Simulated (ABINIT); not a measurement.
Crystal: SnS.

```
Sn S
1.0
     0.00000    2.90000    2.90000
     2.90000    0.00000    2.90000
     2.90000    2.90000    0.00000
Sn S
1 1
Direct
  0.50000 0.50000 0.50000
  0.00000 0.00000 0.00000
```

Measurements of this composition are mostly on another form, of space group No. 62.

Base run:

| Quantity | Value |
| --- | --- |
| Program | ABINIT 10.8.3 (patched build) |
| Functional | PBEsol |
| Potentials or basis | PseudoDojo NC SR PBEsol v0.4.1 standard |
| Cutoff | 871 eV |
| k mesh | 6 × 6 × 6 |
| Occupations | fermi-dirac, width 0.05 eV |
| Spin | no spin polarisation |

Its results: band gap on the k mesh 0.71 eV, direct; pressure -2.9 GPa.

Task: The run is repeated on the same cell with these changes: functional from PBEsol to LDA; potentials or basis from PseudoDojo NC SR PBEsol v0.4.1 standard to PseudoDojo NC SR LDA v0.4.1 standard; cutoff from 871 eV to 980 eV. What comes out?

Result: Band gap on the k mesh 0.66 eV, direct; pressure -3.7 GPa.

Caveats: spin-orbit coupling is left out, which moves the levels of the heavy elements.

A k mesh can miss the band edges.

Wall times with 2 atoms in the input: PBEsol single point, 17 s; LDA single point, 23 s. They ran on one thread of Arm Neoverse V2. Launch command: `abinit run.abi > log 2>&1`. Each time covers all that its run computed. The hosts were shared with other jobs, which can slow a run.
